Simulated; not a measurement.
# LiNbO2 (P6_3/mmc)

Method: DFT r2SCAN, scalar-relativistic, plane waves, PAW.

Cutoff 500 eV; k points 12×12×4 on the computed 8-atom cell (Γ-centred); Gaussian smearing, width 0.02 eV; no spin polarisation.

The structure is relaxed at this level of theory with its symmetry kept. Whether it is the stable form of this composition wasn't checked.

```cif
data_structure
_symmetry_space_group_name_H-M 'P6_3/mmc'
_symmetry_Int_Tables_number 194
_cell_length_a 2.9034
_cell_length_b 2.9034
_cell_length_c 10.4353
_cell_angle_alpha 90.000
_cell_angle_beta 90.000
_cell_angle_gamma 120.000
_cell_volume 76.18
loop_
_atom_site_label
_atom_site_type_symbol
_atom_site_symmetry_multiplicity
_atom_site_Wyckoff_symbol
_atom_site_fract_x
_atom_site_fract_y
_atom_site_fract_z
_atom_site_occupancy
Li1 Li 2 a 0.00000 0.00000 0.00000 1
Nb1 Nb 2 d 0.33333 0.66667 0.75000 1
O1 O 4 f 0.33333 0.66667 0.12318 1
```

```
Space group                                                                                                                                 : P6_3/mmc (No. 194)
Volume per atom                                                                                                                             : 9.52 Å³
Formation energy from the elements' standard states (uncorrected)                                                                           : -2.607 eV/atom
Generalised Kohn–Sham band gap                                                                                                              : 1.84 eV, direct at Γ
Löwdin character of the top 1 eV of the valence band                                                                                        : Nb 4d 77 %, O 2p 19 %
Löwdin character of the lowest 1 eV of the conduction band                                                                                  : Nb 4d 73 %, O 2p 23 %
Electron masses at the edge by Cartesian direction of the standard setting (m_e; degenerate bands sorted by energy; no spin-orbit coupling) : x: 2.6, 0.79; y: 2.6, 0.79; z: 6.5, 6.5
Hole masses at the edge by Cartesian direction of the standard setting (m_e; degenerate bands sorted by energy; no spin-orbit coupling)     : x: 0.50; y: 0.50; z: 1.9
Bulk modulus                                                                                                                                : 158 GPa
Its pressure derivative                                                                                                                     : 4.6
Electronic dielectric constant xx, yy, zz of the standard setting (independent particles)                                                   : 10.5, 10.5, 4.7
Bader charges (e)                                                                                                                           : Li (2 in the cell) 0.91, Nb (2 in the cell) 1.79, O (4 in the cell) -1.35
```

Timing: 13 of the runs behind this took 5.8 s to 5.1 min of wall time each (median 38 s), on 1 to 2 threads of AMD EPYC 9R45 (Zen 5) or Arm Neoverse V2 (where recorded). Of these: r2SCAN cell relaxation, 12 s on 2 threads; r2SCAN fixed-volume relaxation (7 runs), 37 to 43 s each on 2 threads; r2SCAN single point, 53 s on 2 threads. Launch command of the longest: `dft run input.yaml --threads 2 --pin off --max-ram 5120MiB --backend cpu --events-out ev --progress --plain --runs-dir out`. This isn't a like-for-like benchmark. Some hosts were shared with other jobs. The program was a development build.
